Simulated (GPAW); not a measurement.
# Cu3Pd (Pm-3m) in GPAW: further runs

The runs below take Cu3Pd through band structure, with PBEsol.

All numbers are computed with GPAW 26.7.0; they aren't measurements. Logs are shortened: lines on timing, memory, paths and dates and some standing lists are left out, and cuts for length are marked. The log counts tension as positive stress, the text compression.

## Step 1: The structure

The structure is cubic, space group Pm-3m (No. 221). Conventional cell: a = 3.690 Å, b = 3.690 Å, c = 3.690 Å, α = 90.00°, β = 90.00°, γ = 90.00°. Pd (site symmetry m-3m) is surrounded by 12 Cu at 2.61 Å. Around Cu (site symmetry 4/mmm) lie 4 Pd at 2.61 Å and 8 Cu at 2.61 Å.

## Step 2: Band structure, PBEsol

run.py

```python
from ase import Atoms
from ase.dft.bandgap import bandgap
from ase.io import write
from ase.units import GPa
from gpaw import GPAW, PW, setup_paths

setup_paths.insert(0, '.')

atoms = Atoms(['Pd', 'Cu', 'Cu', 'Cu'],
              cell=[[3.69, 0.0, 0.0],
                    [0.0, 3.69, 0.0],
                    [0.0, 0.0, 3.69]],
              scaled_positions=[[0.0, 0.0, 0.0],
                                [0.5, 0.5, 0.0],
                                [0.5, 0.0, 0.5],
                                [0.0, 0.5, 0.5]],
              pbc=True)

calc = GPAW(mode=PW(600),
            xc='PBEsol',
            kpts={'size': (7, 7, 7), 'gamma': True},
            occupations={'name': 'fermi-dirac', 'width': 0.05},
            nbands=45,
            convergence={'density': 1e-05, 'energy': 1e-05},
            maxiter=150,
            txt='gpaw.txt')
atoms.calc = calc
energy = atoms.get_potential_energy()
forces = atoms.get_forces()
stress = atoms.get_stress()
calc.write('gs.gpw')
write('result.traj', atoms)
print(f'Energy: {energy:.6f} eV')
print('Forces (eV/A):')
print(forces.round(4))
print('Stress (GPa):', (stress / GPa).round(3))
print('Fermi level:', round(calc.get_fermi_level(), 4), 'eV')
print(f'Gap: {bandgap(calc)[0]:.4f} eV, direct: {bandgap(calc, direct=True)[0]:.4f} eV')

path = atoms.cell.bandpath('GXMGRX,MR', npoints=60, eps=1e-4)
bs_calc = calc.fixed_density(kpts=path, symmetry='off', nbands=63,
                             convergence={'bands': 'CBM+6.0', 'eigenstates': 1e-6}, txt='bands.txt')
bs = bs_calc.band_structure()
bs.write('bs.json')
print(f'Gap on the path: {bandgap(bs_calc)[0]:.4f} eV')
```

Potentials or basis: PAW data sets generated in the run's folder for this functional, pw.

Started as:

```console
$ gpaw-setup -f PBEsol Cu Pd
$ OMP_NUM_THREADS=1 python run.py
```

gpaw.txt:

```text
__  _  _
 | _ |_)|_||  |
 |__||  | ||/\| - 26.7.0

Input parameters:
  mode=PW(ecut=600.0),
  convergence={'density': 1e-05, 'energy': 1e-05},
  kpts=MonkhorstPack(size=(7, 7, 7), gamma=True),
  maxiter=150,
  nbands=45,
  occupations=Occupations(name='fermi-dirac', width=0.05),
  xc=XC(name='PBEsol')

Diagonalizing LCAO Hamiltonian
Converting LCAO to pw mode
   .--------.
  /|        |
 * |        |
 | |        |
 |Cu        |
 | .-Cu-----.
 |/   Cu   /
 Pd-------*

Atoms  # Å, Bohr magnetons
|   | symbol |        x |        y |        z |    initial magnetic moments |
|---|--------|----------|----------|----------|-----------------------------|
| 0 |     Pd | 0.000000 | 0.000000 | 0.000000 | ( 0.0000,  0.0000,  0.0000) |
| 1 |     Cu | 1.845000 | 1.845000 | 0.000000 | ( 0.0000,  0.0000,  0.0000) |
| 2 |     Cu | 1.845000 | 0.000000 | 1.845000 | ( 0.0000,  0.0000,  0.0000) |
| 3 |     Cu | 0.000000 | 1.845000 | 1.845000 | ( 0.0000,  0.0000,  0.0000) |

Unit cell  # Å
| periodic |        x |        y |        z |  lengths |    angles |
|----------|----------|----------|----------|----------|-----------|
|      yes | 3.690000 | 0.000000 | 0.000000 | 3.690000 | 90.000000 |
|      yes | 0.000000 | 3.690000 | 0.000000 | 3.690000 | 90.000000 |
|      yes | 0.000000 | 0.000000 | 3.690000 | 3.690000 | 90.000000 |

Number of symmetries: 48
Symmetry operations  # r_c * U_cc + t_c -> r_c
|    | kind |            matrix            |
|----|------|------------------------------|
|  0 |  E   |  1, 0, 0,  0, 1, 0,  0, 0, 1 |
|  1 |  σ   |  1, 0, 0,  0, 1, 0,  0, 0,-1 |
|  2 |  σ   |  1, 0, 0,  0, 0, 1,  0, 1, 0 |
|  3 |  C4  |  1, 0, 0,  0, 0, 1,  0,-1, 0 |
|  4 |  C4  |  1, 0, 0,  0, 0,-1,  0, 1, 0 |
|  5 |  σ   |  1, 0, 0,  0, 0,-1,  0,-1, 0 |
|  6 |  σ   |  1, 0, 0,  0,-1, 0,  0, 0, 1 |
|  7 |  C2  |  1, 0, 0,  0,-1, 0,  0, 0,-1 |
|  8 |  σ   |  0, 1, 0,  1, 0, 0,  0, 0, 1 |
|  9 |  C2  |  0, 1, 0,  1, 0, 0,  0, 0,-1 |
| 10 |  C3  |  0, 1, 0,  0, 0, 1,  1, 0, 0 |
| 11 |  S6  |  0, 1, 0,  0, 0, 1, -1, 0, 0 |
| 12 |  S6  |  0, 1, 0,  0, 0,-1,  1, 0, 0 |
| 13 |  C3  |  0, 1, 0,  0, 0,-1, -1, 0, 0 |
| 14 |  C4  |  0, 1, 0, -1, 0, 0,  0, 0, 1 |
| 15 |  S4  |  0, 1, 0, -1, 0, 0,  0, 0,-1 |
| 16 |  C3  |  0, 0, 1,  1, 0, 0,  0, 1, 0 |
| 17 |  S6  |  0, 0, 1,  1, 0, 0,  0,-1, 0 |
| 18 |  σ   |  0, 0, 1,  0, 1, 0,  1, 0, 0 |
| 19 |  C4  |  0, 0, 1,  0, 1, 0, -1, 0, 0 |
| 20 |  C2  |  0, 0, 1,  0,-1, 0,  1, 0, 0 |
| 21 |  S4  |  0, 0, 1,  0,-1, 0, -1, 0, 0 |
| 22 |  S6  |  0, 0, 1, -1, 0, 0,  0, 1, 0 |
| 23 |  C3  |  0, 0, 1, -1, 0, 0,  0,-1, 0 |
| 24 |  S6  |  0, 0,-1,  1, 0, 0,  0, 1, 0 |
| 25 |  C3  |  0, 0,-1,  1, 0, 0,  0,-1, 0 |
| 26 |  C4  |  0, 0,-1,  0, 1, 0,  1, 0, 0 |
| 27 |  σ   |  0, 0,-1,  0, 1, 0, -1, 0, 0 |
| 28 |  S4  |  0, 0,-1,  0,-1, 0,  1, 0, 0 |
| 29 |  C2  |  0, 0,-1,  0,-1, 0, -1, 0, 0 |
| 30 |  C3  |  0, 0,-1, -1, 0, 0,  0, 1, 0 |
| 31 |  S6  |  0, 0,-1, -1, 0, 0,  0,-1, 0 |
| 32 |  C4  |  0,-1, 0,  1, 0, 0,  0, 0, 1 |
| 33 |  S4  |  0,-1, 0,  1, 0, 0,  0, 0,-1 |
| 34 |  S6  |  0,-1, 0,  0, 0, 1,  1, 0, 0 |
| 35 |  C3  |  0,-1, 0,  0, 0, 1, -1, 0, 0 |
| 36 |  C3  |  0,-1, 0,  0, 0,-1,  1, 0, 0 |
| 37 |  S6  |  0,-1, 0,  0, 0,-1, -1, 0, 0 |
| 38 |  σ   |  0,-1, 0, -1, 0, 0,  0, 0, 1 |
| 39 |  C2  |  0,-1, 0, -1, 0, 0,  0, 0,-1 |
| 40 |  σ   | -1, 0, 0,  0, 1, 0,  0, 0, 1 |
| 41 |  C2  | -1, 0, 0,  0, 1, 0,  0, 0,-1 |
| 42 |  C2  | -1, 0, 0,  0, 0, 1,  0, 1, 0 |
| 43 |  S4  | -1, 0, 0,  0, 0, 1,  0,-1, 0 |
| 44 |  S4  | -1, 0, 0,  0, 0,-1,  0, 1, 0 |
| 45 |  C2  | -1, 0, 0,  0, 0,-1,  0,-1, 0 |
| 46 |  C2  | -1, 0, 0,  0,-1, 0,  0, 0, 1 |
| 47 |  i   | -1, 0, 0,  0,-1, 0,  0, 0,-1 |

BZ-sampling:
  Number of BZ points: 343
  Number of IBZ points: 20

  Monkhorst-Pack size: [7, 7, 7]
  Monkhorst-Pack shift: [0, 0, 0]

K-points  # in reciprocal-cell coordinates
|     |                                coordinates |     weight |
|-----|--------------------------------------------|------------|
|   0 | (  0.00000000,   0.00000000,   0.00000000) | 0.00291545 |
|   1 | (  0.14285714,   0.00000000,   0.00000000) | 0.01749271 |
|   2 | (  0.14285714,   0.14285714,   0.00000000) | 0.03498542 |
|   3 | (  0.14285714,   0.14285714,   0.14285714) | 0.02332362 |
|   4 | (  0.28571429,   0.00000000,   0.00000000) | 0.01749271 |
|   5 | (  0.28571429,   0.14285714,   0.00000000) | 0.06997085 |
|   6 | (  0.28571429,   0.14285714,   0.14285714) | 0.06997085 |
|   7 | (  0.28571429,   0.28571429,   0.00000000) | 0.03498542 |
|   8 | (  0.28571429,   0.28571429,   0.14285714) | 0.06997085 |
|   9 | (  0.28571429,   0.28571429,   0.28571429) | 0.02332362 |
| ... |                                            |            |
|  19 | (  0.42857143,   0.42857143,   0.42857143) | 0.02332362 |

Plane wave coefficients: 1743
Cutoff: 600.0 eV

Spin-components: 1 (collinear spins)
Bands:           45
Projectors:      24
Spin-degeneracy: 2
Datatype:        complex128

Parallelization:
  kpt:    1
  domain: 1
  band:   1

Density:
  Valence electrons: 49.0
  Components: 1
  Grid points: [21 21 21]
  Charge: 0.0  # |e|

Potential:
  Grid points: [21 21 21]

species:
  Pd:
    name:    Palladium
    Z:       46.0
    valence: 16
    core:    30
    charge:  0.0  # [|e|]
    compensation charges:
      type: gauss
      rc: 0.38  # [Å]
      lmax: 2
    cutoffs:
      filter: 2.38  # [Å]
      core: 2.28  # [Å]
    projectors
    | kind |    occ | energy [eV] | rcut [Å] |
    |------|--------|-------------|----------|
    |   5s |  0.000 |      -3.290 |    1.228 |
    |   4p |  6.000 |     -51.151 |    1.360 |
    |   5p |  0.000 |      -0.235 |    1.360 |
    |   4d | 10.000 |      -4.049 |    1.228 |
    |    s |        |      23.922 |    1.228 |
    |    d |        |      23.162 |    1.228 |

    Using partial waves for Pd as LCAO basis

  Cu:
    name:    Copper
    Z:       29.0
    valence: 11
    core:    18
    charge:  0.0  # [|e|]
    compensation charges:
      type: gauss
      rc: 0.33  # [Å]
      lmax: 2
    cutoffs:
      filter: 2.06  # [Å]
      core: 2.43  # [Å]
    projectors
    | kind |    occ | energy [eV] | rcut [Å] |
    |------|--------|-------------|----------|
    |   4s |  1.000 |      -4.607 |    1.164 |
    |   4p |  0.000 |      -0.637 |    1.164 |
    |   3d | 10.000 |      -5.060 |    1.058 |
    |    s |        |      22.604 |    1.164 |
    |    p |        |      26.574 |    1.164 |
    |    d |        |      22.151 |    1.058 |

    Using partial waves for Cu as LCAO basis

Reference energy: -272114.041656  # eV

eigensolver:
  PPCG
  Converge bands: occupied
  niter=2

density mixing:
  MSR1-Mixer
  Pratt-step length: 0.05
  Maximum mixing coefficient: 0.75
  Old densities: 10
  SVD Regularization: 0.005
  Good broyden scale: 1.0
  Trust region scale: 1.0
  Backstep threshold: 4.0
  History deletion threshold: 6.0
  Fourier metric: weight=20.0, sigma=0.015

occupation numbers:
  Fermi-Dirac:
    width: 0.0500  # eV

poisson solver:
  ecut: 4800.0  # eV

xc functional:
  name: PBEsol with 2 nearest neighbor stencil

convergence criteria:
- Maximum integral of absolute [dens]ity change: 1e-05 electrons / valence electron
- Maximum [total energy] change in last 3 cyles: 1e-05 eV / valence electron
- Maximum integral of absolute [eigenst]ate change: 4e-08 eV^2 / valence electron
maximum number of iterations: 150

SCF iterations
|iter     | |      energy | eigst |  dens |
|---------|-|-------------|-------|-------|
|iter:   1| |  -21.775601 | +0.33 |       |
|iter:   2| |  -20.569836 | -1.80 | -0.93 |
|iter:   3| |  -20.865491 | -0.97 | -0.98 |
|iter:   4| |  -17.949112 | -1.72 | -1.17 |
|iter:   5| |  -17.700122 | -2.41 | -1.64 |
|iter:   6| |  -17.674461 | -3.71 | -2.03 |
|iter:   7| |  -17.665571 | -3.85 | -2.35 |
|iter:   8| |  -17.665446 | -5.27 | -3.03 |
|iter:   9| |  -17.665473c| -5.86 | -3.72 |
|iter:  10| |  -17.665471c| -7.31 | -4.26 |
|iter:  11| |  -17.665474c| -7.60c| -4.54 |
|iter:  12| |  -17.665474c| -8.33c| -5.69c|

Converged in 12 steps
Energy contributions relative to reference atoms: (reference = -272114.041656)

Energy contributions:
  Kinetic:         -43.287940
  Coulomb:          30.382627
  Zero:              0.014417
  External:          0.000000
  Xc:               -4.768423
  Entropy:          -0.012310
  Spinorbit:         0.000000
  ----------------------------
  Free energy:     -17.671628
  Extrapolated:    -17.665474

dipole moment: (-19.040864, -19.040864, -19.040864)  # |e|*Ang

Fermi level: 8.147
Eigenvalues  # (at kpt = [0.000, 0.000, 0.000])
| band index |      eig [eV] | occ [0-2] |
|------------|---------------|-----------|
|          0 |       -41.745 |     2.000 |
|        ... |               |           |
|         16 |         6.942 |     2.000 |
|         17 |         6.942 |     2.000 |
|         18 |         6.942 |     2.000 |
|         19 |         7.310 |     2.000 |
|         20 |         7.310 |     2.000 |
|         21 |         7.744 |     1.999 |
|         22 |         7.744 |     1.999 |
|         23 |         7.744 |     1.999 |
|         24 |        10.188 |     0.000 |
|         25 |        10.188 |     0.000 |
|         26 |        10.188 |     0.000 |
|         27 |        16.423 |     0.000 |
|         28 |        16.451 |     0.000 |
|         29 |        16.451 |     0.000 |
|         30 |        20.277 |     0.000 |
|         31 |        20.277 |     0.000 |
|        ... |               |           |
|         44 |        33.278 |     0.000 |

No gap
No difference between direct/indirect transitions

Forces  # eV/Ang
|        x |        y |        z |
|----------|----------|----------|
| -0.00000 |  0.00000 |  0.00000 |  # Pd   0
|  0.00000 |  0.00000 |  0.00000 |  # Cu   1
| -0.00000 |  0.00000 |  0.00000 |  # Cu   2
|  0.00000 | -0.00000 | -0.00000 |  # Cu   3

Stress tensor  # eV/Ang^3
|        x |        y |        z |
|----------|----------|----------|
| 0.019951 | 0.000000 | 0.000000 |
| 0.000000 | 0.019951 | 0.000000 |
| 0.000000 | 0.000000 | 0.019951 |

# Writing to gs.gpw (mode='')
```

Run time: 1.7 min. Hardware: 1 thread of Arm Neoverse V2, shared host; peak memory 0.33 GiB.

Results:

```
Free energy             : -17.6716 eV
Pressure                : -3.2 GPa
Band gap along the path : none (metal or under the smearing width)
```

Levels at the corners of the path, in eV from the Fermi level:
| point | band 21 | band 22 | band 23 | band 24 | band 25 | band 26 | band 27 | band 28 |
| --- | --- | --- | --- | --- | --- | --- | --- | --- |
| Γ | -0.84 | -0.40 | -0.40 | -0.40 | 2.04 | 2.04 | 2.04 | 8.28 |
| X | -1.62 | -1.49 | -1.20 | -1.19 | -0.43 | 6.98 | 6.98 | 7.15 |
| M | -1.87 | -1.59 | -1.59 | 0.01 | 0.01 | 1.10 | 1.23 | 9.30 |
| Γ | -0.84 | -0.40 | -0.40 | -0.40 | 2.04 | 2.04 | 2.04 | 8.28 |
| R | -0.89 | -0.85 | -0.75 | -0.75 | -0.19 | -0.19 | -0.19 | 4.89 |
| X | -1.62 | -1.49 | -1.20 | -1.19 | -0.43 | 6.98 | 6.98 | 7.15 |
| M | -1.87 | -1.59 | -1.59 | 0.01 | 0.01 | 1.10 | 1.23 | 9.30 |
| R | -0.89 | -0.85 | -0.75 | -0.75 | -0.19 | -0.19 | -0.19 | 4.89 |

Caveat: with these Cu and Au data sets, volumes or pressures lay over 1.5 % or 2 GPa off other programs in two to four cells of ten.

## Step 3: Band structure, PBEsol, spin-orbit coupling, no magnetisation

Edit run.py of step 2 so:

```diff
@@ -1 +1,2 @@
+import numpy as np
 from ase import Atoms
@@ -5,2 +6,3 @@
 from gpaw import GPAW, PW, setup_paths
+from gpaw.spinorbit import soc_eigenstates
 
@@ -45 +47,7 @@
 print(f'Gap on the path: {bandgap(bs_calc)[0]:.4f} eV')
+
+soc = soc_eigenstates(bs_calc, theta=54.7, phi=45)
+np.savetxt('soc_bands.dat', soc.eigenvalues(), fmt='%.4f')
+mesh = soc_eigenstates('gs.gpw', theta=54.7, phi=45)
+np.savetxt('soc_mesh.dat', mesh.eigenvalues(), fmt='%.4f')
+print('Fermi level with spin-orbit coupling:', round(mesh.fermi_level, 4), 'eV')
```

Potentials or basis: PAW data sets generated in the run's folder for this functional, pw.

Started as:

```console
$ gpaw-setup -f PBEsol Cu Pd
$ OMP_NUM_THREADS=1 python run.py
```

Wall time 1.7 min (1 thread of Arm Neoverse V2, shared host); peak memory 0.47 GiB.

Results (log left out):

```yaml
Free_energy: -17.6716 eV
Pressure: -3.2 GPa
Band_gap_along_the_path: none (metal or under the smearing width)
```

Levels at the corners of the path, in eV from the Fermi level:
```tsv
point	band 44	band 45	band 46	band 47	band 48	band 49	band 50	band 51	band 52	band 53
Γ	-0.45	-0.45	-0.45	-0.30	-0.30	1.95	1.95	2.07	2.07	2.07
X	-1.47	-1.21	-1.21	-1.18	-1.18	-0.43	-0.43	6.85	6.85	7.09
M	-1.59	-1.56	-1.56	-0.01	-0.01	0.03	0.03	1.10	1.10	1.23
Γ	-0.45	-0.45	-0.45	-0.30	-0.30	1.95	1.95	2.07	2.07	2.07
R	-0.87	-0.71	-0.71	-0.71	-0.71	-0.33	-0.33	-0.13	-0.13	-0.13
X	-1.47	-1.21	-1.21	-1.18	-1.18	-0.43	-0.43	6.85	6.85	7.09
M	-1.59	-1.56	-1.56	-0.01	-0.01	0.03	0.03	1.10	1.10	1.23
R	-0.87	-0.71	-0.71	-0.71	-0.71	-0.33	-0.33	-0.13	-0.13	-0.13
```

Caveat: with these Cu and Au data sets, volumes or pressures lay over 1.5 % or 2 GPa off other programs in two to four cells of ten; spin-orbit coupling was added after a scalar SCF, so levels and gaps hold it while energy, forces, pressure and moments don't; this program's spin-orbit splittings come out too wide for heavy elements.
